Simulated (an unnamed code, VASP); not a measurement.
## One calculation of ZrH2, two programs

```xyz
3
Lattice="0.0000 2.5314 2.5314 2.5314 0.0000 2.5314 2.5314 2.5314 0.0000" Properties=species:S:1:pos:R:3 pbc="T T T"
Zr    0.0000    0.0000    0.0000
H     3.7971    3.7971    3.7971
H     1.2657    1.2657    1.2657
```

Alike in both runs: task single point; functional PBE; k mesh 2 × 2 × 2; no spin polarisation.

|  | VASP | unnamed code |
| --- | --- | --- |
| version | VASP 6.6.1 | unnamed code |
| potentials or method | VASP PAW PBE potentials, release 64 (Zr_sv, H) | scalar-relativistic, plane waves, PAW |
| plane-wave cutoff (eV) | 520 | 420 |
| occupations | methfessel-paxton of order 1, width 0.0680285 eV | cold |
| valence electrons in the cell | 14 | 14 |

|  | VASP | unnamed code | unnamed code less VASP |
| --- | --- | --- | --- |
| gap on the k mesh at the Fermi level (eV) | none | none | - |
| pressure (GPa) | -8.3 | -8.2 | +0.05 |

A gap of «none» marks a metal or a gap that the smearing closes.

Caveats: the k mesh is coarse (spacing up to 1.07 Å⁻¹), so the values aren't converged.

Time and hardware:

- unnamed code: 1.2 s of wall time on 1 thread (processor not recorded), started by `dft run input.yaml --threads 1 --pin off --max-ram 1331MiB --backend cpu --events-out ev --progress --plain --runs-dir out`.

Each run was timed once on a shared host, so it is rough. A time includes anything else that the run computed. The unnamed code was a development build.
